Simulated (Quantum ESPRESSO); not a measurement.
Crystal: LiBr.

```
Br Li
1.0
     0.00000    2.75065    2.75065
     2.75065    0.00000    2.75065
     2.75065    2.75065    0.00000
Br Li
1 1
Direct
  0.50000 0.50000 0.50000
  0.00000 0.00000 0.00000
```

Base run:

- Program: Quantum ESPRESSO 7.5
- Functional: BLYP
- Potentials or basis: PseudoDojo 0.4.1 SR PBE standard
- Cutoff: 1007 eV
- Density cutoff: 4027 eV
- k mesh: 6 × 6 × 6, shifted
- Occupations: fermi-dirac, width 0.05 eV
- Spin: no spin polarisation

Its results: pressure 1.8 GPa; electronic dielectric tensor (diagonal) 3.35.

Problem. After a change of settings the same cell gave: pressure -1.1 GPa; electronic dielectric tensor (diagonal) 3.49. Which change was it?
A. functional from BLYP to AM05
B. functional from BLYP to LDA; potentials or basis from PseudoDojo 0.4.1 SR PBE standard to PseudoDojo 0.4.1 SR LDA standard
C. functional from BLYP to WC

Solution. C.

WC binds more tightly than BLYP, so the same cell stands under less pressure.

Caveats: the potentials were made for another functional, which shifts forces and pressure.

Runs at the PBE level aren't shown here.

Timing: 5 timed runs behind this (inputs of 2 atoms) took 1.8 to 2.1 min of wall time each (median 2 min), on one thread of Arm Neoverse V2. The hosts were shared with other jobs, which can slow a run.
